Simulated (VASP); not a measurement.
# HfS2 (P-3m1) in VASP: a series of runs, part 2 of 2

VASP 6.6.1. The steps go on from the part before.

### 3 Electric field gradients, PBEsol

Input file INCAR:

```
PREC     = Accurate       # precision mode
ENCUT    = 520            # plane-wave cutoff, eV
EDIFF    = 1E-8           # SCF threshold, eV
ISMEAR   = 0              # smearing method
SIGMA    = 0.02           # smearing width, eV
LREAL    = False          # projectors in reciprocal space
LASPH    = True           # aspherical terms in the spheres
NELM     = 60             # most SCF steps
ALGO     = Normal         # electronic algorithm
ISIF     = 2              # what is computed and relaxed
LWAVE    = False          # write WAVECAR
LCHARG   = False          # write CHGCAR
GGA      = PS             # functional
LEFG     = True
```

Input file KPOINTS:

```
Automatic mesh
0
Gamma
  8 8 5
```

Input file POSCAR:

```
HfS2
1.0
    3.6396641800      0.0000000000      0.0000000000
   -1.8198320900      3.1520416411      0.0000000000
    0.0000000000      0.0000000000      6.0555624700
Hf S
1 2
Direct
    0.0000000000      0.0000000000      0.0000000000
    0.3333333333      0.6666666667      0.2360479500
    0.6666666667      0.3333333333      0.7639520500
```

Potentials or basis: VASP PAW PBE potentials, release 64 (Hf_pv, S).

Command:

```
$ cat potpaw_PBE.64/Hf_pv/POTCAR potpaw_PBE.64/S/POTCAR > POTCAR
$ mpirun -np 1 vasp_std > vasp.out
```

OUTCAR:

```text
PREC = Accurate
   ENCUT = 520
   EDIFF = 1E-8
   ISMEAR = 0
   LREAL = False
   LASPH = True
   NELM = 60
   ISIF = 2
   GGA = PS

 ion  position               nearest neighbor table
   1  0.000  0.000  0.000-   2 2.54   3 2.54   2 2.54   3 2.54   3 2.54   2 2.54
   2  0.333  0.667  0.236-   1 2.54   1 2.54   1 2.54
   3  0.667  0.333  0.764-   1 2.54   1 2.54   1 2.54

  LATTYP: Found a hexagonal cell.
 ALAT       =     3.6396641800
 C/A-ratio  =     1.6637695596

  Lattice vectors:

 A1 = (   3.6396641800,   0.0000000000,   0.0000000000)
[... 652 lines left out ...]

  energy  without entropy=      -24.0490511228  energy(sigma->0) =      -24.04905112

 Electric field gradients (V/A^2)
---------------------------------------------------------------------
 ion       V_xx      V_yy      V_zz      V_xy      V_xz      V_yz
---------------------------------------------------------------------
   1      11.258    11.258   -22.516    -0.000     0.000    -0.000
   2       2.724     2.724    -5.448     0.000    -0.000     0.000
   3       2.724     2.724    -5.448     0.000    -0.000     0.000
---------------------------------------------------------------------

 Electric field gradients after diagonalization (V/A^2)
 (convention: |V_zz| > |V_xx| > |V_yy|)
----------------------------------------------------------------------
 ion       V_xx      V_yy      V_zz     asymmetry (V_yy - V_xx)/ V_zz
----------------------------------------------------------------------
   1      11.258    11.258   -22.516       0.000
   2       2.724     2.723    -5.448       0.000
   3       2.724     2.723    -5.448       0.000
----------------------------------------------------------------------

           NMR quadrupolar parameters

 Cq : quadrupolar parameter    Cq=e*Q*V_zz/h
 eta: asymmetry parameters     (V_yy - V_xx)/ V_zz
 Q  : nuclear electric quadrupole moment in mb (millibarn)
----------------------------------------------------------------------
 ion       Cq(MHz)       eta       Q (mb)
----------------------------------------------------------------------
   1      -0.054       0.000       1.000
   2      -0.013       0.000       1.000
   3      -0.013       0.000       1.000
----------------------------------------------------------------------
```

Results:

* Free energy: -24.0491 eV
* Pressure: -1.9 GPa
* Largest force: 0.067 eV/Å
* Band gap on the k mesh: 1.13 eV, indirect (least direct gap 1.85 eV)

Forces in eV/Å, atoms in the order of the input:
```
Hf   0.000  0.000  0.000
S    0.000  0.000 -0.067
S    0.000  0.000  0.067
```

Electric field gradients, principal values (V/Å²):
```
atom     Vxx     Vyy      Vzz
1 Hf  11.258  11.258  -22.516
 2 S   2.723   2.724   -5.448
 3 S   2.723   2.724   -5.448
```

Caveat: the PAW data sets were made with another functional, which shifts forces and pressure a little; spin-orbit coupling is left out, which moves the levels of the heavy elements; an odd mesh through Γ misses points on the zone boundary, where band edges often lie; this functional lacks dispersion, which binds the layers, so the pressure and a relaxed spacing across them are unreliable.

### 4 How close it comes

Step 3. The gap isn't set beside the measured one, since this odd mesh misses points on the zone boundary.
